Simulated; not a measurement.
GdGa (Cmcm); volume scaled by 1.04.

```
Gd Ga
1.0
     2.15518   -5.61098    0.00000
     2.15518    5.61098    0.00000
     0.00000    0.00000    4.19750
Gd Ga
2 2
Direct
  0.64407 0.35593 0.75000
  0.35593 0.64407 0.25000
  0.93033 0.06967 0.75000
  0.06967 0.93033 0.25000
```

The reference geometry is a structure from the Materials Project; nothing is relaxed.

Settings: PBE, 6×6×6 k mesh, Fermi–Dirac smearing of 0.05 eV. LAPW is all-electron LAPW. Site moments are integrated in spheres about the atoms. Start moments (μB): Gd1 7, Gd2 7.

The self-consistent cycle went as follows.

```tsv
iteration	Harris–Foulkes energy less the last (meV)	density residual (eV)	M (μB)	∫|m| (μB)
1	67.229	1.4e+00	14.4660	14.5401
2	91.730	1.2e+00	14.5199	14.6013
3	59.766	3.8e-01	14.7022	14.7850
4	30.090	7.7e-02	14.8591	14.9425
5	2.921	3.6e-03	15.0144	15.0961
6	0.383	1.5e-04	15.0558	15.1397
7	0.559	1.3e-04	15.0648	15.1488
8	0.009	3.1e-05	15.0808	15.1672
9	0.002	5.3e-06	15.0851	15.1721
10	0.000	2.1e-06	15.0854	15.1725
11	0.000	2.4e-07	15.0855	15.1727
12	0.000	1.1e-07	15.0854	15.1727
13	0.000	3.0e-08	15.0855	15.1727
14	0.000	3.1e-09	15.0855	15.1727
```

Site moments (μB): Gd1 7.14, Gd2 7.14, Ga3 -0.01, Ga4 -0.01. Cell moment 15.09 μB.

Without U a semilocal functional puts the f levels too near the Fermi level, which can change moments and the order of magnetic states; site and cell moments are spin moments. Spin–orbit coupling is left out although heavy atoms are present. With open f shells a run can end in a state that isn't the lowest. These are results for the start and cell typed. The real compound can order otherwise, in a larger cell, or not at all, since semilocal functionals at zero temperature often overstate magnetism.

The run behind this (4 atoms in its input) took 1.8 min (wall time) on 2 threads of AMD EPYC 7B13 (Zen 3), with a peak memory of 1.2 GiB. Command: `dft run input.yaml --threads 2 --pin off --max-ram 6144MiB --backend cpu --events-out ev --progress --plain --runs-dir out`. The host was shared with other jobs. The program was a development build.
